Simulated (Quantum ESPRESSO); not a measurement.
The system is TiAu.

```xyz
2
Lattice="2.9865 0.0000 0.0000 -1.4932 2.5864 0.0000 0.0000 0.0000 4.5540" Properties=species:S:1:pos:R:3 pbc="T T T"
Au    0.0000    1.7242    2.2770
Ti    0.0000    0.0000    0.0000
```

Measurements of this composition are mostly on another form, of space group No. 51.

| Quantity | Value |
| --- | --- |
| Program | Quantum ESPRESSO 7.5 |
| Task | single point |
| Functional | PBEsol |
| Potentials or basis | GBRV 1.5 PBEsol |
| Cutoff | 612 eV |
| Density cutoff | 4898 eV |
| k mesh | 10 × 10 × 6 |
| Occupations | fermi-dirac, width 0.05 eV |
| Spin | no spin polarisation |

On this cell: pressure -7.5 GPa; largest force under 0.003 eV/Å; band gap on the k mesh none (metal or under the smearing width).

The same run follows on a disturbed copy (atoms moved at random, drawn with an rms of 0.05 Å):

```
CELL_PARAMETERS angstrom
2.98648 0.00000 0.00000
-1.49324 2.58636 0.00000
0.00000 0.00000 4.55402
ATOMIC_POSITIONS crystal
Au 0.32064 0.65722 0.50385
Ti 0.01452 0.01342 0.99395
```

What does the disturbed cell give?

The energy (extrapolated to zero smearing) moves by +5.7 meV/atom; pressure -7.3 GPa; largest force 0.277 eV/Å; band gap on the k mesh none (metal or under the smearing width).

Forces on the atoms (eV/Å):
```
Au   0.091  0.128 -0.228
Ti  -0.091 -0.128  0.228
```

Stress tensor (GPa, compression positive):
```
-7.93 -0.63 -0.07
-0.63 -6.40 -0.12
-0.07 -0.12 -7.49
```

Run times: of two timed runs behind this (PBEsol single point; inputs of 2 atoms), the shorter needed 21 s of wall time and the longer 77 s, on 2 MPI ranks of Arm Neoverse V2. Launch command of the longer: `OMP_NUM_THREADS=1 mpirun -n 2 pw.x -nk 2 -in pw.in > pw.out`. The hosts were shared with other jobs, which can slow a run.
